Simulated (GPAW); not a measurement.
Runs of GPAW 26.7.0 on LiBr. Symmetry: Fm-3m, No. 225, cubic system. The conventional cell has a = 5.501 Å, b = 5.501 Å, c = 5.501 Å, α = 90.00°, β = 90.00°, γ = 90.00°. Around Br (site symmetry m-3m) lie 6 Li at 2.75 Å. Li (site symmetry m-3m) is surrounded by 6 Br at 2.75 Å. 

```tsv
task	level	potentials or basis	spin	smearing	eigensolver	gap on the mesh (eV)	pressure (GPa)
single point	RPBE	the program's PAW data sets (release 1.2.1) made for this functional, pw	off	gaussian 0.02 eV	-	5.15	1.6
single point	PBEsol	PAW data sets generated in the run's folder for this functional, pw	off	gaussian 0.1 eV	-	4.77	(b)
single point	LDA	the program's PAW data sets (release 1.2.1) made for this functional, pw	collinear, ferromagnetic start	gaussian 0.05 eV	-	4.65	-2.5
electron localisation function	PBEsol+D4	PAW data sets generated in the run's folder for this functional, pw	off	gaussian 0.05 eV	-	4.77	-1.8
single point	BLYP	PAW data sets generated in the run's folder for this functional, pw	off	gaussian 0.05 eV	davidson	5.10	1.6
single point	PBE	GPAW PAW data sets (gpaw-data 1.2.1), pw	off	gaussian 0.05 eV	-	(a)	0.2
```

Alike in all rows: cell as given; k mesh 8 × 8 × 8; cutoff (eV) 800.

Task: Fill in the values left out.

Result: (a) 4.94; (b) -1.2.

A k mesh can miss the band edges, and the runs leave out spin-orbit coupling on Br.

Timing: 6 timed runs behind this (inputs of 2 atoms) took 11 to 20 s of wall time each (median 12 s), on one thread of Intel Xeon Platinum 8488C (Sapphire Rapids). For example: PBE single point, 11 s; PBEsol single point, 11 s; BLYP single point, 11 s; RPBE single point, 12 s; LDA single point, 20 s. This isn't a like-for-like benchmark. The hosts were shared with other jobs.
